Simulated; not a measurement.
Method: DFT PBE, scalar-relativistic, plane waves, PAW. All cells share a 420 eV cutoff and Γ-centred k meshes spaced at most 0.3 Å⁻¹ (0.19 for metals, 2π included).

Temperature and zero-point effects are left out. Larger cells and other orderings weren't all tried, so the list isn't exhaustive. For metals, differences of a few meV/atom aren't resolved. No run is spin-polarised.

(1) Which of these relaxed structures of Cr3C is the lowest in energy?
A.

Space group Pnma (No. 62). a = 5.188 Å, b = 6.653 Å, c = 4.514 Å, α = 90.00°, β = 90.00°, γ = 90.00°
| atom | site | symmetry | x | y | z |
| --- | --- | --- | --- | --- | --- |
| Cr | 8d | 1 | 0.1766 | 0.5598 | 0.3419 |
| Cr | 4c | .m. | 0.0297 | 0.7500 | 0.8418 |
| C | 4c | .m. | 0.3731 | 0.7500 | 0.0674 |

B.

Space group P6_3/mmc (No. 194). a = 4.698 Å, b = 4.698 Å, c = 4.049 Å, α = 90.00°, β = 90.00°, γ = 120.00°
```tsv
atom	site	symmetry	x	y	z
Cr	6h	mm2	0.8306	0.6613	0.2500
C	2c	-6m2	0.3333	0.6667	0.2500
```

C.

Space group P6_3/mmc (No. 194). a = 3.851 Å, b = 3.851 Å, c = 6.229 Å, α = 90.00°, β = 90.00°, γ = 120.00°
```
atom  site  symmetry       x       y       z
  Cr    2b      -6m2  0.0000  0.0000  0.2500
  Cr    4f       3m.  0.3333  0.6667  0.5595
   C    2c      -6m2  0.3333  0.6667  0.2500
```

D.

Space group Pm-3n (No. 223). a = 4.244 Å, b = 4.244 Å, c = 4.244 Å, α = 90.00°, β = 90.00°, γ = 90.00°
```csv
atom,site,symmetry,x,y,z
Cr,6c,-4m.2,0.0000,0.5000,0.2500
C,2a,m-3.,0.0000,0.0000,0.0000
```

Results:

(1) A. The Pnma (No. 62) one; the nearest of the others lies 512 meV/atom higher.

Run times: 6 of the runs behind this (PBE cell relaxation; inputs of 2 to 16 atoms) needed 10 s to 4.9 min of wall time each (median 81 s), on 1 to 4 threads of Arm Neoverse V1 or Intel Xeon 6975P-C (Granite Rapids), where recorded. Launch command of the longest: `dft run input.yaml --threads 4 --pin off --max-ram 10240MiB --backend cpu --events-out ev --progress --plain --runs-dir out`. Some hosts were shared, so the times are rough. The program was a development build.
